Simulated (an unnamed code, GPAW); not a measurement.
Sr₂ZnMoO₆: GLLB-SC, run from Python

These are simulated results from GPAW 26.7.0, not measurements. The cell began as a measured structure and was relaxed with r2SCAN in plane waves (unnamed code). All runs are without spin polarisation.

It is cubic, Fm-3m (No. 225); a = 7.927 Å in the conventional setting, 12.45 Å³ an atom. Sr has 12 O at 2.80 Å; Zn has 6 O at 2.06 Å; Mo has 6 O at 1.91 Å; O has 1 Mo at 1.91 Å and 1 Zn at 2.06 Å and 4 Sr at 2.80 Å.

GLLB-SC is a model potential. Its fundamental gap is the Kohn-Sham gap plus a derivative discontinuity, which the script evaluates at the band edges among the listed k points. Its total energy isn't variational and serves nothing here.

run.py reads:

```python
import json
from ase import Atoms
from gpaw import GPAW, PW, FermiDirac

atoms = Atoms(['Sr', 'Sr', 'Zn', 'Mo', 'O', 'O', 'O', 'O', 'O', 'O'],
              cell=[[0.0, 3.96365661, 3.96365661], [3.96365661, 0.0, 3.96365661], [3.96365661, 3.96365661, 0.0]],
              scaled_positions=[[0.25, 0.25, 0.25], [0.75, 0.75, 0.75], [0.5, 0.5, 0.5], [0.0, 0.0, 0.0], [0.75936017, 0.24063983, 0.24063983], [0.24063983, 0.75936017, 0.24063983], [0.24063983, 0.75936017, 0.75936017], [0.75936017, 0.24063983, 0.75936017], [0.24063983, 0.24063983, 0.75936017], [0.75936017, 0.75936017, 0.24063983]],
              pbc=True)
calc = GPAW(mode=PW(400), xc='GLLBSC', kpts={'size': (4, 4, 4), 'gamma': True},
            occupations=FermiDirac(0.02), maxiter=100, legacy_gpaw=True, txt='gpaw.txt')
atoms.calc = calc
res = {'energy': atoms.get_potential_energy(force_consistent=True)}
res['electrons'] = calc.get_number_of_electrons()
res['k'] = calc.get_ibz_k_points().tolist()
res['levels'] = [calc.get_eigenvalues(kpt=i).tolist() for i in range(len(res['k']))]
points = [[0.0, 0.0, 0.0], [0.5, 0.0, 0.5], [0.625, 0.25, 0.625], [0.375, 0.375, 0.75], [0.5, 0.5, 0.5], [0.5, 0.25, 0.75], [0.0, 0.0, 0.5], [0.0, 0.5, 0.5]]
bands = calc.fixed_density(kpts=points, symmetry='off', nbands=round(res['electrons']) // 2 + 6, convergence={'bands': -2}, txt='bands.txt')
res['points'] = [bands.get_eigenvalues(kpt=i).tolist() for i in range(len(points))]
homo, lumo = bands.get_homo_lumo()
potential = calc.hamiltonian.xc.response.calculate_discontinuity_potential(homo, lumo)
res['discontinuity'] = bands.hamiltonian.xc.response.calculate_discontinuity(potential)
json.dump(res, open('results.json', 'w'))
print('free energy (eV):', round(res['energy'], 5))
```

Command: `python run.py`.

The log gpaw.txt, trimmed of paths, versions and times, then the last line on the terminal. An iter line gives the energy in eV and the logarithms of the changes of orbitals (plane waves alone) and density (c: converged):

```
___ ___ ___ _ _ _
 |   |   |_  | | | |

 | | | | | . | | | |

 |__ |  _|___|_____|  26.7.0
 |___|_|

Input parameters:
  kpts: {gamma: True,
         size: (4, 4, 4)}
  maxiter: 100
  mode: {ecut: 400.0,
         name: pw}
  occupations: {fixmagmom: False,
                name: fermi-dirac,
                width: 0.02}
  xc: GLLBSC

System changes: positions, numbers, cell, pbc, initial_charges, initial_magmoms

Initialize ...

species:
  Sr:
    name:    Strontium
    Z:       38.0
    valence: 10
    core:    28
    charge:  0.0  # [|e|]
    compensation charges:
      type: gauss
      rc: 0.40  # [Å]
      lmax: 2
    cutoffs:
      filter: 2.39  # [Å]
      core: 1.82  # [Å]
    projectors
    | kind |    occ | energy [eV] | rcut [Å] |

    |------|--------|-------------|----------|

    |   4s |  2.000 |     -40.757 |    1.291 |

    |   5s |  2.000 |      -5.012 |    1.291 |

    |   4p |  6.000 |     -22.709 |    1.291 |

    |    p |        |       4.502 |    1.291 |

    |    d |        |       0.000 |    1.254 |

    Using partial waves for Sr as LCAO basis

  Zn:
    name:    Zinc
    Z:       30.0
    valence: 12
    core:    18
    charge:  0.0  # [|e|]
    compensation charges:
      type: gauss
      rc: 0.37  # [Å]
      lmax: 2
    cutoffs:
      filter: 2.14  # [Å]
      core: 2.23  # [Å]
    projectors
    | kind |    occ | energy [eV] | rcut [Å] |

    |------|--------|-------------|----------|

    |   4s |  2.000 |      -8.797 |    1.286 |

    |   4p |  0.000 |      -3.452 |    1.270 |

    |   3d | 10.000 |     -13.837 |    1.180 |

    |    s |        |      18.415 |    1.286 |

    |    p |        |      23.759 |    1.270 |

    |    d |        |      13.374 |    1.180 |

    Using partial waves for Zn as LCAO basis

  Mo:
    name:    Molybdenum
    Z:       42.0
    valence: 14
    core:    28
    charge:  0.0  # [|e|]
    compensation charges:
      type: gauss
      rc: 0.38  # [Å]
      lmax: 2
    cutoffs:
      filter: 2.16  # [Å]
      core: 1.42  # [Å]
    projectors
    | kind |    occ | energy [eV] | rcut [Å] |

    |------|--------|-------------|----------|

    |   4s |  2.000 |     -65.802 |    1.238 |

    |   5s |  1.000 |      -6.523 |    1.238 |

    |   4p |  6.000 |     -40.247 |    1.296 |

    |   5p |  0.000 |      -2.799 |    1.296 |

    |   4d |  5.000 |      -6.061 |    1.296 |

    |    d |        |      21.151 |    1.296 |

    Using partial waves for Mo as LCAO basis

  O:
    name:    Oxygen
    Z:       8.0
    valence: 6
    core:    2
    charge:  0.0  # [|e|]
    compensation charges:
      type: gauss
      rc: 0.21  # [Å]
      lmax: 2
    cutoffs:
      filter: 1.17  # [Å]
      core: 0.83  # [Å]
    projectors
    | kind |    occ | energy [eV] | rcut [Å] |

    |------|--------|-------------|----------|

    |   2s |  2.000 |     -28.986 |    0.688 |

    |   2p |  4.000 |     -13.358 |    0.598 |

    |    s |        |      -1.774 |    0.688 |

    |    p |        |      13.853 |    0.598 |

    |    d |        |       0.000 |    0.619 |

    Using partial waves for O as LCAO basis

Reference energy: -343986.015099  # eV

Spin-paired calculation

Convergence criteria:
[... 39 lines left out ...]
  (-1  0  0)  (-1  1  0)  ( 0 -1  0)  ( 0  0 -1)  (-1  0  1)  (-1  1  0)

64 k-points: 4 x 4 x 4 Monkhorst-Pack grid + [1/8,1/8,1/8]
8 k-points in the irreducible part of the Brillouin zone
       k-points in crystal coordinates                weights
   0:     0.00000000    0.00000000    0.00000000          1/64
   1:     0.25000000    0.25000000    0.00000000          6/64
   2:     0.25000000    0.25000000    0.25000000          8/64
   3:     0.50000000    0.25000000   -0.25000000          6/64
   4:     0.50000000    0.25000000    0.25000000         12/64
   5:     0.50000000    0.50000000    0.00000000          3/64
   6:     0.50000000    0.50000000    0.25000000         24/64
   7:     0.50000000    0.50000000    0.50000000          4/64

Wave functions: Plane wave expansion
  Cutoff energy: 400.000 eV
  Number of coefficients (min, max): 2229, 2276
  Pulay-stress correction: 0.000000 eV/Ang^3 (de/decut=0.000000)
  Using FFTW library
  ScaLapack parameters: grid=1x1, blocksize=None
  Wavefunction extrapolation:
    Improved wavefunction reuse through dual PAW basis

Occupation numbers: Fermi-Dirac:
  width: 0.0200  # eV

Eigensolver
   Davidson(niter=2)

Densities:
  Coarse grid: 27*27*27 grid
  Fine grid: 54*54*54 grid
  Total Charge: 0.000000

Density mixing:
  Method: separate
  Backend: msr1
  Linear mixing parameter: 0.05
  old densities: 10
  Width of damping distribution: 1.1
  Damping of long wavelength oscillations: 20

Hamiltonian:
  XC and Coulomb potentials evaluated on a 54*54*54 grid
  Using the GLLBSC Exchange-Correlation functional
  External potential:
    NoExternalPotential

XC parameters: GLLBSC functional being used consists of
  -----------------------------------------------------------------------
  | Weight | Module     | Description                                   |

  -----------------------------------------------------------------------
  |  1.000 | SCREENING  | GGA_X_PBE_SOL with 2 nearest neighbor stencil |

  |  1.000 | RESPONSE   | eps=0.0500 eV                                 |

  |  1.000 | XC         | GGA_C_PBE_SOL with 2 nearest neighbor stencil |

  -----------------------------------------------------------------------

Total number of cores used: 1

Number of atoms: 10
Number of atomic orbitals: 56
Number of bands in calculation: 54
Number of valence electrons: 82
Bands to converge: occupied

... initialized

Initializing position-dependent things.

Density initialized from atomic densities
Creating initial wave functions:
  54 bands from LCAO basis set
Positions:
   0 Sr     1.981828    1.981828    1.981828    ( 0.0000,  0.0000,  0.0000)
   1 Sr     5.945485    5.945485    5.945485    ( 0.0000,  0.0000,  0.0000)
   2 Zn     3.963657    3.963657    3.963657    ( 0.0000,  0.0000,  0.0000)
   3 Mo     0.000000    0.000000    0.000000    ( 0.0000,  0.0000,  0.0000)
   4 O      1.907627    3.963657    3.963657    ( 0.0000,  0.0000,  0.0000)
   5 O      3.963657    1.907627    3.963657    ( 0.0000,  0.0000,  0.0000)
   6 O      6.019686    3.963657    3.963657    ( 0.0000,  0.0000,  0.0000)
   7 O      3.963657    6.019686    3.963657    ( 0.0000,  0.0000,  0.0000)
   8 O      3.963657    3.963657    1.907627    ( 0.0000,  0.0000,  0.0000)
   9 O      3.963657    3.963657    6.019686    ( 0.0000,  0.0000,  0.0000)

Unit cell:
           periodic     x           y           z      points  spacing
  1. axis:    yes    0.000000    3.963657    3.963657    27     0.1695
  2. axis:    yes    3.963657    0.000000    3.963657    27     0.1695
  3. axis:    yes    3.963657    3.963657    0.000000    27     0.1695

  Lengths:   5.605457   5.605457   5.605457
  Angles:   60.000000  60.000000  60.000000

Effective grid spacing dv^(1/3) = 0.1850

iter:   1   -88.058298
iter:   2   -83.724909   -0.76  -0.96
iter:   3   -80.311845   +0.29  -0.98
iter:   4   -75.065631    0.00  -1.02
iter:   5   -65.625368   -0.57  -1.20
iter:   6   -63.258600   -1.44  -1.38
iter:   7   -62.248127   -1.43  -1.52
iter:   8   -60.488379   -1.82  -1.91
iter:   9   -61.183301   -2.45  -1.98
iter:  10   -60.980593   -3.27  -2.31
iter:  11   -60.952421   -3.59  -2.51
iter:  12   -60.986878c  -4.14  -2.72
iter:  13   -61.009189   -4.68  -3.48
iter:  14   -61.009026c  -4.81  -3.57
iter:  15   -61.000857c  -6.08  -3.92
iter:  16   -61.005108c  -6.43  -4.15c
iter:  17   -61.004077c  -7.85c -4.60c

Converged after 17 iterations.

Energy contributions relative to reference atoms: (reference = -343986.015099)

Kinetic:        +50.319765
Potential:      -34.818044
External:        +0.000000
XC:             -74.298057
Entropy (-ST):   -0.000000
Local:           -2.207741
SIC:             +0.000000
--------------------------
Free energy:    -61.004077
Extrapolated:   -61.004077

GLLBSC response reference energy: 3.80447 eV (from HOMO)

Showing only first 2 kpts
 Kpt  Band  Eigenvalues  Occupancy
  0    39      3.64584    2.00000
  0    40      3.64584    2.00000
  0    41      6.90853    0.00000
  0    42      6.90853    0.00000

  1    39      3.24837    2.00000
  1    40      3.56692    2.00000
  1    41      6.82927    0.00000
  1    42      7.19556    0.00000

Fermi level: 6.33332

Gap: 2.960 eV
Transition (v -> c):
  (s=0, k=7, n=40, [0.50, 0.50, 0.50]) -> (s=0, k=5, n=41, [0.50, 0.50, 0.00])
Direct/indirect transitions are different
Direct gap: 3.156 eV
Transition at: (s=0, k=7, n=40, [0.50, 0.50, 0.50])

free energy (eV): -61.00408
```

The gap in the log is over the mesh alone; results.json adds the listed points. GLLB-SC gives a gap of 3.86 eV (2.960 eV Kohn-Sham over the listed points plus 0.898 eV discontinuity). On the same cell, plane-wave PBE (unnamed code, 6×6×6 k points and the special points) gives a gap of 2.10 eV and r2SCAN a gap of 2.38 eV; on shared hosts these took about 8.5 and 19 core-seconds on the 10-atom cell. Semilocal gaps usually lie below measured ones.

Spin-orbit coupling is left out.
